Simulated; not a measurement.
**E(q) of CrBr2 (C2/m)**

The source of the geometry is a structure from the Materials Project; atoms and cell stay fixed.

Settings: PBEsol, 12×12×5 k mesh, Fermi–Dirac smearing of 0.03 eV. PAW means the program on its default frozen-core files. Site moments are integrated in spheres about the atoms.

Input of the first run:

```yaml
crystal:
  lattice:
    - [3.744669, -1.831055, 0.0]
    - [3.744669, 1.831055, 0.0]
    - [-0.726847, 0.0, 6.465946]
  atoms:
    - { symbol: Cr, position: [0.0, 0.0, 0.0], spin: 3.5, spin_axis: [1.0, 0.0, 0.0] }
    - { symbol: Br, position: [0.645774, 0.645774, 0.233228] }
    - { symbol: Br, position: [0.354226, 0.354226, 0.766772] }
magnetization:
  noncollinear: true
  spin_spiral: { q: [0.0, 0.0, 0.0] }
kpoints:
  mp_grid: { grid: [12, 12, 5] }
scf:
  occupations: { method: fermi_dirac, width: 0.03 }
  lower_state_search: "off"
hamiltonian:
  xc: pbesol
  pseudopotentials: { kind: paw }
output:
  eigenvalues: false
```

Command: `dft run input.yaml --threads 2 --pin off --max-ram 6144MiB --backend cpu --events-out ev --progress --plain --runs-dir out`

The input for «spiral at 0.833 of the way from Γ to V_2» by PAW differs from it in these lines, output keys apart:

```diff
-  spin_spiral: { q: [0.0, 0.0, 0.0] }
+  spin_spiral: { q: [-0.4166666667, 0.0, 0.0] }
-  mp_grid: { grid: [12, 12, 5] }
+  mp_grid: { grid: [12, 12, 5], shift: [0.5, 0.0, 0.0] }
```

Flat spirals without spin–orbit coupling: moments start in the xy plane and turn about z by q·R from cell to cell, and their directions inside a cell are free. q runs from Γ to V2 = (-0.500, 0.000, 0.000) in reciprocal cell vectors. Energies count from each method's run at q = 0. Each q is a vector of the k mesh, and the mesh is shifted by q/2 where needed, so that both spin components are sampled on the same points as at q = 0. In the program a GGA is taken by the program's default for non-collinear spins.

| fraction of Γ–V2 | q (1/Å) | ΔF PAW (meV/cell) | largest moment, PAW (μB) |
| --- | --- | --- | --- |
| 0.000 | 0.000 | 0.0 | 3.50 |
| 0.167 | 0.159 | -2.0 | 3.50 |
| 0.333 | 0.319 | -7.2 | 3.49 |
| 0.500 | 0.478 | ? | 3.48 |
| 0.667 | 0.637 | -19.2 | 3.47 |
| 0.833 | 0.797 | -22.7 | 3.47 |
| 1.000 | 0.956 | ? | 3.47 |

Task: Fill in "ΔF PAW (meV/cell)" for the row "0.500".

Result: -13.6.

Task: What belongs in the row "1.000", column "ΔF PAW (meV/cell)"?

Result: -24.0.

The lowest point lies at 1.000 of the way, 24.0 meV/cell under q = 0, so the antiferromagnetic state at the zone boundary wins along this line.

Task: The line ends at half a reciprocal vector. Fit ΔF(f) = A₁(1 − cos πf) + A₂(1 − cos 2πf) to the PAW points, leaving out f = 0.500. What does it give?

Result: A₁ = -12.0 and A₂ = -0.8 meV/cell, with a worst miss of 0.0 meV. At f = 0.500 the fit gives -13.6 meV against the computed -13.6. In a Heisenberg model A₁ and A₂ sum the couplings to the first and second lattice planes normal to q.

The PAW files were made with PBE; the program remakes their cores once for the run's functional and then keeps them frozen. The runs typed with the search for lower states off end where their start leads. None of this fixes the real material's magnetic order: only patterns that fit the cell were computed, at zero temperature, with a functional that can overstate moments.

Cost: 7 timed runs behind this (inputs of 3 atoms) took 36 to 83 s of wall time each (median 67 s), on 2 threads of Intel Xeon 6975P-C (Granite Rapids). The hosts were shared, and the program was a development build.
